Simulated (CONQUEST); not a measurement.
BAs:

```
As B
1.0
     3.37785    0.00000    0.00000
     0.00000    3.37785    0.00000
     0.00000    0.00000    4.77700
As B
2 2
Cartesian
  0.0000 1.6889 1.1943
  1.6889 0.0000 3.5827
  0.0000 0.0000 0.0000
  1.6889 1.6889 2.3885
```

Base run:

```yaml
Program: CONQUEST 1.3
Functional: PBE
Potentials_or_basis: PseudoDojo NC PBE, DZP, grid cutoff 120 Ha
k_mesh: 8 × 8 × 6
Occupations: fermi-dirac, width 0.05 eV
Spin: no spin polarisation
```

Its results: band gap on the k mesh 1.22 eV; pressure 5.3 GPa.

Task: The run is repeated on the same cell with these changes: potentials or basis from PseudoDojo NC PBE, DZP, grid cutoff 120 Ha to PseudoDojo NC PBE, DZ, grid cutoff 120 Ha. What comes out?

Result: Band gap on the k mesh 1.61 eV; pressure 7.4 GPa.

Caveats: the basis of atomic orbitals isn't converged, which shifts pressures, moduli and gaps; the run breaks the cell's symmetry a little; the box holds several primitive cells, so bands are folded and the points are those of the box's own zone (some runs); the atomic basis is small (some runs).

A k mesh can miss the band edges.

Of two timed runs behind this (PBE single point), the shorter took 45 s of wall time and the longer 86 s, on one thread of Intel Xeon Platinum 8375C (Ice Lake) or Intel Xeon Platinum 8488C (Sapphire Rapids). Launch command: `Conquest`. The hosts were shared with other jobs, which can slow a run.
